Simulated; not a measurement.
## InRh: what symmetry allows forces and stress to be

```yaml
crystal:
  lattice:
    - [3.24784, 0.03196, -0.01298]
    - [0.03196, 3.28111, 0.03196]
    - [-0.01298, 0.03196, 3.24784]
  atoms:
    - { symbol: In, position: [0.46140, 0.55602, 0.46140] }
    - { symbol: Rh, position: [0.03860, 0.94398, 0.03860] }
```

Theory: DFT PBE, scalar-relativistic, plane waves, PAW.

Cutoff 420 eV; k points 12×12×12 on the computed 2-atom cell (Γ-centred); Gaussian smearing, width 0.10 eV; no spin polarisation.

This distorted cell has space group Cm, with 2 operations.

Without a calculation: in which directions can each atom feel a force?

A force must be left unchanged by every operation that keeps its atom in place, so it lies in the space that those operations leave fixed. Atoms that the group maps onto each other feel forces of one size.
```csv
atom,site symmetry,operations at the site,equivalent to atom,allowed force (Cartesian)
In1,m,2,1,"in the plane normal to (0.71, 0.00, -0.71)"
Rh2,m,2,2,"in the plane normal to (0.71, 0.00, -0.71)"
```

That leaves 4 independent force components of 6, tied by 2 conditions that the forces sum to zero, so 2 remain. A relaxation in this cell that keeps the symmetry moves the atoms in these directions alone.

And the stress tensor?

It must be invariant under the point group, which leaves 4 independent components: xx = zz, yz = xy.

Do the computed values obey this?

Yes. Forces (eV/Å):
```
In1  3.047 -3.451  3.047
Rh2 -3.047  3.451 -3.047
```

Stress (GPa, compression positive, xx yy zz yz xz xy): 17.69 12.27 17.69 -15.87 13.75 -15.87. The program imposes the same operations on density, forces and stress, so this confirms the analysis and is no independent test of the calculation.

Time and hardware: the PBE single point behind this (2 atoms in its input) took 14 s on one thread (processor not recorded). The command was `dft run input.yaml --threads 1 --pin off --max-ram 1331MiB --backend cpu --events-out ev --progress --plain --runs-dir out`. The program was a development build.
